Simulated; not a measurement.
**Stiffness of BeSe from strained cells**

```
CELL_PARAMETERS angstrom
0.00000 2.53500 2.53500
2.53500 0.00000 2.53500
2.53500 2.53500 0.00000
ATOMIC_POSITIONS crystal
Be 0.00000 0.00000 0.00000
Se 0.75000 0.75000 0.75000
```

Atoms are numbered in the order listed.

Conventional cell: a = 5.070 Å, b = 5.070 Å, c = 5.070 Å, α = 90.00°, β = 90.00°, γ = 90.00°. Be (atom 1) has 4 Se at 2.20 Å as nearest neighbours. Se (atom 2) has 4 Be at 2.20 Å as nearest neighbours.

The cell comes from COD entry 9008837, which wasn't checked; take it as a given geometry. It differs from other determinations.

These are results of DFT, PBE, all-electron LAPW, scalar-relativistic, not measurements.

Numerical set-up: a Γ-centred 10×10×10 k mesh, Fermi–Dirac smearing of 0.02 eV, basis error target 1 meV/atom, no spin polarisation.

The unstrained cell is at 5.35 GPa. Large strains and very small stresses are left out. Each strain is applied once, with fractional coordinates held (clamped ions), and σ below is the change of stress, positive in tension. One finite strain gives stress–strain coefficients at this pressure with an error of the order of the strain times third-order constants, a few per cent for each per cent of strain.

Task: With z strained by -3 % at fixed volume, the run gives σzz − σxx = -3.41 GPa and εzz − εxx = -0.0453. Which stiffness follows?

Result: C11 − C12 = (σzz − σxx)/(εzz − εxx) = 75 GPa.

Task: Estimate the stiffness probed by this change, and the stress that it gives: xy engineering shear strain of +1 %.

Result: σxy = 0.92 GPa and γxy = 2εxy = 0.0100, so C44 (clamped ions) = σxy/γxy = 92 GPa.

Time and hardware: 3 timed runs behind this (inputs of 2 atoms) needed 12 to 42 s of wall time each, on one thread of Arm Neoverse V1 (where recorded). Launch command of the longest: `dft run input.yaml --threads 1 --pin off --max-ram 2048MiB --backend cpu --events-out ev --progress --plain --runs-dir out`. Some hosts were shared, and the program was a development build.
